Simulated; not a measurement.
Relaxing NaAl16N16

All numbers below come from an electronic-structure code, DFT PBE, scalar-relativistic, plane waves, PAW. (420 eV cutoff, 2×2×2 k-mesh, Gaussian smearing of 0.02 eV, no spin polarisation)

What was changed: Na interstitial, charge +1, atoms relaxed.

In a supercell of 33 atoms the defect feels its periodic images.

Spin polarisation was left out.

Command:

```bash
dft run input.yaml --threads 4 --pin off --max-ram 10240MiB --backend cpu --events-out ev --progress --plain --runs-dir out
```

Input:

```yaml
crystal:
  lattice:
    - [3.1302084199, -5.4216800216, 0.0]
    - [-6.2604168399, 0.0, 0.0]
    - [0.0, 0.0, -10.0360866438]
  atoms:
    - { symbol: Al, position: [0.3333333333, 0.1666666667, 0.2503828871] }
    - { symbol: Al, position: [0.3333333333, 0.1666666667, 0.7503828871] }
    - { symbol: Al, position: [0.8333333333, 0.1666666667, 0.2503828871] }
    - { symbol: Al, position: [0.8333333333, 0.1666666667, 0.7503828871] }
    - { symbol: Al, position: [0.3333333333, 0.6666666667, 0.2503828871] }
    - { symbol: Al, position: [0.3333333333, 0.6666666667, 0.7503828871] }
    - { symbol: Al, position: [0.8333333333, 0.6666666667, 0.2503828871] }
    - { symbol: Al, position: [0.8333333333, 0.6666666667, 0.7503828871] }
    - { symbol: Al, position: [0.1666666667, 0.3333333333, 0.0003828871] }
    - { symbol: Al, position: [0.1666666667, 0.3333333333, 0.5003828871] }
    - { symbol: Al, position: [0.6666666667, 0.3333333333, 0.0003828871] }
    - { symbol: Al, position: [0.6666666667, 0.3333333333, 0.5003828871] }
    - { symbol: Al, position: [0.1666666667, 0.8333333333, 0.0003828871] }
    - { symbol: Al, position: [0.1666666667, 0.8333333333, 0.5003828871] }
    - { symbol: Al, position: [0.6666666667, 0.8333333333, 0.0003828871] }
    - { symbol: Al, position: [0.6666666667, 0.8333333333, 0.5003828871] }
    - { symbol: "N", position: [0.3333333333, 0.1666666667, 0.0596171129] }
    - { symbol: "N", position: [0.3333333333, 0.1666666667, 0.5596171129] }
    - { symbol: "N", position: [0.8333333333, 0.1666666667, 0.0596171129] }
    - { symbol: "N", position: [0.8333333333, 0.1666666667, 0.5596171129] }
    - { symbol: "N", position: [0.3333333333, 0.6666666667, 0.0596171129] }
    - { symbol: "N", position: [0.3333333333, 0.6666666667, 0.5596171129] }
    - { symbol: "N", position: [0.8333333333, 0.6666666667, 0.0596171129] }
    - { symbol: "N", position: [0.8333333333, 0.6666666667, 0.5596171129] }
    - { symbol: "N", position: [0.1666666667, 0.3333333333, 0.3096171129] }
    - { symbol: "N", position: [0.1666666667, 0.3333333333, 0.8096171129] }
    - { symbol: "N", position: [0.6666666667, 0.3333333333, 0.3096171129] }
    - { symbol: "N", position: [0.6666666667, 0.3333333333, 0.8096171129] }
    - { symbol: "N", position: [0.1666666667, 0.8333333333, 0.3096171129] }
    - { symbol: "N", position: [0.1666666667, 0.8333333333, 0.8096171129] }
    - { symbol: "N", position: [0.6666666667, 0.8333333333, 0.3096171129] }
    - { symbol: "N", position: [0.6666666667, 0.8333333333, 0.8096171129] }
    - { symbol: Na, position: [0.0066444711, -0.0106214794, 0.8931870374] }
total_charge: 1
basis:
  ecutwfc: 420
  xc_grid: 2
kpoints:
  mp_grid: { grid: [2, 2, 2], shift: [0.0, 0.0, 0.0] }
hamiltonian:
  xc: pbe
scf:
  occupations: { method: gaussian, width: 0.02 }
output:
  forces: true
  stress: false
  eigenvalues: true
relax:
  adjacent_minimum: "off"
  f_tol: 0.02
  max_steps: 60
```

F is the free energy.

Steps:

| step | F − F(1) (eV) | largest force component (eV/Å) |
| --- | --- | --- |
| 1 | 0.0000 | 4.083 |
| 2 | -1.4885 | 1.510 |
| 3 | -1.9124 | 0.479 |
| 4 | -1.9384 | 0.065 |
| 5 | -1.9387 | 0.003 |

Relaxed structure:

```xyz
33
Lattice="3.1302 -5.4217 0.0000 -6.2604 0.0000 0.0000 0.0000 0.0000 -10.0361" Properties=species:S:1:pos:R:3 pbc="T T T"
Al    0.0026   -1.8091   -2.5139
Al    0.0027   -1.8669   -7.4509
Al    1.5671   -4.5188   -2.5139
Al    1.5170   -4.4899   -7.4509
Al   -3.1276   -1.8083   -2.6467
Al   -3.1276   -1.8083   -7.4751
Al   -1.5618   -4.5188   -2.5139
Al   -1.5117   -4.4899   -7.4509
Al   -1.6698   -0.9667   -0.1118
Al   -1.5563   -0.9012   -5.0029
Al    0.0026   -3.6155    0.0115
Al    0.0026   -3.6155   -4.9663
Al   -4.5854   -0.9666   -0.1121
Al   -4.6987   -0.9012   -5.0030
Al   -3.1276   -3.4917   -0.1119
Al   -3.1275   -3.6226   -5.0029
N     0.0026   -1.7957   -0.5808
N     0.0027   -1.8159   -5.5770
N     1.5787   -4.5255   -0.5808
N     1.5612   -4.5154   -5.5770
N    -3.1276   -1.8083   -0.7432
N    -3.1275   -1.8083   -5.5670
N    -1.5734   -4.5255   -0.5808
N    -1.5559   -4.5154   -5.5770
N    -1.5505   -0.8978   -3.0976
N    -1.5917   -0.9216   -8.1189
N     0.0026   -3.6155   -3.0706
N     0.0027   -3.6155   -8.1099
N    -4.7046   -0.8978   -3.0976
N    -4.6634   -0.9216   -8.1190
N    -3.1276   -3.6294   -3.0976
N    -3.1275   -3.5817   -8.1189
Na    0.0026   -0.0011   -9.1023
```

The run converged. The run took 28 s on 4 threads of Arm Neoverse V1, on a shared host, peak memory 1.1 GiB.